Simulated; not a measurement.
**What DFT gives for Li2SiPbS4**

```yaml
crystal:
  lattice:
    - [-3.21756, 3.21756, 3.85068]
    - [3.21756, -3.21756, 3.85068]
    - [3.21756, 3.21756, -3.85068]
  atoms:
    - { symbol: Li, position: [0.75000, 0.25000, 0.50000] }
    - { symbol: Li, position: [0.25000, 0.75000, 0.50000] }
    - { symbol: Pb, position: [0.50000, 0.50000, 0.00000] }
    - { symbol: Si, position: [0.00000, 0.00000, 0.00000] }
    - { symbol: S, position: [0.34781, 0.34781, 0.38182] }
    - { symbol: S, position: [0.65219, 0.03401, 0.00000] }
    - { symbol: S, position: [0.96599, 0.96599, 0.61818] }
    - { symbol: S, position: [0.03401, 0.65219, 0.00000] }
```

The numbers come from plane-wave PAW DFT: r2SCAN, no spin polarisation, 500 eV, 6×6×6 Γ-centred k points, fermi-dirac occupations (width 0.1 eV). Nothing was relaxed.

**Question.** Which orbitals make up the band edges?

**Answer.** Within 0.7 eV of the edges, the states project mainly on S p (91 %) below the gap and on Pb p (67 %) above it.

**Question.** Is there a gap, and of what kind?

**Answer.** The gap is 2.70 eV, indirect (the least direct gap found is 2.78 eV).

**Question.** Give the Bader charges.

**Answer.** Bader charges in e: Li +0.89, Si +2.74, Pb +1.16, S -1.42. In the mean Si gives up most and S takes most.

**Question.** What does the stress say?

**Answer.** The pressure is 1.4 GPa (compression positive), so with the atoms held at these fractions the cell would first expand.

**Question.** What is the formation energy?

**Answer.** -1.09 eV an atom against the elements' usual phases (free molecules for gases, crystals otherwise, with no correction for O₂ or N₂), so it is bound against them; other compounds may still compete. Relaxing would lower it.

Origin: a database entry at a rescaled volume. Caveats: no spin-orbit coupling, which can shift this gap by tenths of an eV.

Cost: the run behind this (8 atoms in its input) took 67 s on one thread (processor not recorded). The program was a development build.
